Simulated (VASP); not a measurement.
Runs of VASP 6.6.1 on BAs. Symmetry: F-43m, No. 216, cubic system. The conventional cell has a = 4.777 Å, b = 4.777 Å, c = 4.777 Å, α = 90.00°, β = 90.00°, γ = 90.00°. As (site symmetry -43m) has 4 B at 2.07 Å as nearest neighbours. Around B (site symmetry -43m) lie 4 As at 2.07 Å. 

| task | level | potentials or basis | spin | cell | k mesh | cutoff (eV) | smearing | gap on the mesh (eV) | pressure (GPa) |
| --- | --- | --- | --- | --- | --- | --- | --- | --- | --- |
| relaxation of the atoms | RPBE+D3(BJ) | VASP PAW PBE potentials, release 64 (As, B) | SOC, no magnetisation | atoms relaxed from: cell strained at random at fixed volume | 7 × 7 × 7 | 520 | gaussian 0.01 eV | - | -12.2 |
| single point | PBEsol+D3(BJ) | VASP PAW PBE potentials, release 54 (As, B) | off | volume scaled by 0.96 | 10 × 10 × 10 | 500 | fermi-dirac 0.1 eV | 1.03 | (a) |
| atomic charges | BLYP+ULG | VASP PAW PBE potentials, release 64 (As, B) | SOC, no magnetisation | as given | 7 × 7 × 7 | 520 | fermi-dirac 0.1 eV | - | 5.1 |
| relaxation of the atoms | revPBE | VASP PAW PBE potentials, release 64 (As, B_h) | off | atoms relaxed from: atoms moved at random, drawn with an rms of 0.02 Å | 10 × 10 × 10 | 900 | gaussian 0.01 eV | 1.20 | 5.3 |

Question: Estimate the missing entries.

Answer: (a) 2.8.

Caveats: the PAW data sets were made with another functional, which shifts forces and pressure a little.

A k mesh can miss the band edges, and rows without SOC leave out spin-orbit coupling on As.

Run times: 4 timed runs behind this (inputs of 2 atoms) took 10 s to 12 min of wall time each, on one MPI rank of Intel Xeon Platinum 8488C (Sapphire Rapids). Among them: PBEsol+D3(BJ) single point, 10 s; RPBE+D3(BJ) relaxation with spin-orbit coupling, 12 min; revPBE relaxation, 12 min. Launch command of the longest: `mpirun -np 1 vasp_std > vasp.out`. This isn't a like-for-like benchmark. The hosts were shared with other jobs.
